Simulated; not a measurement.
**Gradients around a point defect in LiF with Ag replacing Li**

Defect: Ag replacing Li, neutral cell, 54 atoms; a supercell of LiF (rock salt type, Fm-3m) built from an entry of the Crystallography Open Database (COD), with the ions relaxed around the defect (PBE).

```cif
data_Li26AgF27
_symmetry_space_group_name_H-M 'Fm-3m'
_symmetry_Int_Tables_number 225
_cell_length_a 12.0840
_cell_length_b 12.0840
_cell_length_c 12.0840
_cell_angle_alpha 90.000
_cell_angle_beta 90.000
_cell_angle_gamma 90.000
loop_
_atom_site_label
_atom_site_type_symbol
_atom_site_symmetry_multiplicity
_atom_site_Wyckoff_symbol
_atom_site_fract_x
_atom_site_fract_y
_atom_site_fract_z
Ag Ag 4 a 0.0000 0.0000 0.0000
Li2 Li 48 h 0.1696 0.1696 0.0000
Li5 Li 32 f 0.3338 0.1662 0.1662
Li15 Li 24 e 0.5000 0.5000 0.3376
F28 F 32 f 0.1664 0.1664 0.1664
F30 F 24 e 0.5000 0.5000 0.1871
F32 F 48 i 0.5000 0.3333 0.3333
F41 F 4 b 0.5000 0.5000 0.5000
```

One atom of each set is listed; the run and its k-mesh use a cell of 54 atoms with edges of 8.54, 8.54, 8.54 Å.

Computed with an electronic-structure code: DFT, PBE, plane waves and PAW, scalar-relativistic, 420 eV cutoff, Γ-centred 3×3×3 k-points, Fermi–Dirac smearing 0.01 eV.

C_Q = eQV_zz/h, which is 24.18 MHz for Q = 1 b and V_zz = 10²¹ V/m²; η = (V_xx − V_yy)/V_zz.

Moments used: Q(7Li) = -40.10 mb. A dash for C_Q marks nuclei without such a moment.

Problem. What gradients do the nuclei at and around the defect feel?

Solution. The run is not spin-polarised.

```
site  atoms alike  distance (Å)  V_zz (10²¹ V/m²)     η  C_Q (MHz)
  Ag            1          0.00              0.00     –          –
 F30            6          2.26              1.76  0.00          –
 Li2           12          2.90             0.061  0.79     -0.059
 F28            8          3.48              0.24  0.00          –
Li15            6          4.08            -0.058  0.00      0.056
 F32           12          4.50             -1.21  0.33          –
 Li5            8          4.93            <0.005     –         ≈0
 F41            1          6.04              0.00     –          –
```

In the pure host every site is cubic and has no gradient, so all of these come from the defect and its images.

The impurity has 6 F at 2.26 Å.

The defect repeats with the cell of 54 atoms, so it feels its images. F32, Li5 and F41 lie about as near to a second image as to the first, so V_zz and η there (zeros too) aren't those beside a lone defect. The relaxation keeps the site symmetry m-3m of the start, so the impurity can't leave its site; a start off the site could end lower. Without spin–orbit coupling (the program notes it for Ag) the gradients can shift by some per cent, and by up to a factor of two, as the program warns. With these PAW files V_zz is typically within 2 to 3 % of all-electron values, but misses above 10 % occur on Li. The cell keeps the host's lattice, and with the defect in it the PBE pressure is 6 GPa.

The relaxation (6 steps) took 2.9 min of wall time (2.9 min of CPU time) and 1.1 GiB at its peak, on 1 thread of Arm Neoverse V1 (aarch64; 8 cores open to the job, memory cap 3.0 GiB, no GPU), a shared host with a load of 0.4 a core.
